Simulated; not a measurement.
Crystal: NiH.

```
Ni H
1.0
     0.00000    1.83867    1.83867
     1.83867    0.00000    1.83867
     1.83867    1.83867    0.00000
Ni H
1 1
Direct
  0.00000 0.00000 0.00000
  0.50000 0.50000 0.50000
```

The cell comes from a database or a generator and needn't be the stable form of this composition.

Base run:

```yaml
Program: an electronic-structure code
Functional: PBE
Potentials_or_basis: built-in PAW
Cutoff: "420 eV (not typed: the program's choice for these potentials)"
k_mesh: 12 × 12 × 12
Occupations: fermi-dirac, width 0.05 eV
Spin: collinear spin, ferromagnetic start
Starting_moments: "[1.0, 0.0] μB"
```

Its results: band gap on the k mesh none (metal or under the smearing width); pressure 7.9 GPa; net moment 0.00 μB per cell.

Q: The run is repeated on the same cell with these changes: occupations from fermi-dirac, width 0.05 eV to methfessel-paxton, width 0.1 eV; hubbard terms from none to Ni d U = 4.5 eV; hubbard projectors from none to atomic. What comes out?

A: Band gap on the k mesh none (metal or under the smearing width); pressure 3.6 GPa; net moment 0.00 μB per cell.

Caveats: the starting moments weren't kept; the magnetic or orbital state may not be the lowest (some runs); the U is typed as a test and isn't derived for this compound (some runs).

Wall time of the runs with 2 atoms in the input: PBE single point, 4 s on one thread of Intel Xeon at 2.3 GHz; PBE+U single point, 4.9 s on one thread of Arm Neoverse V1. The times give a sense of scale, and aren't a controlled comparison. The hosts were shared, so the times are rough. The program was a development build.
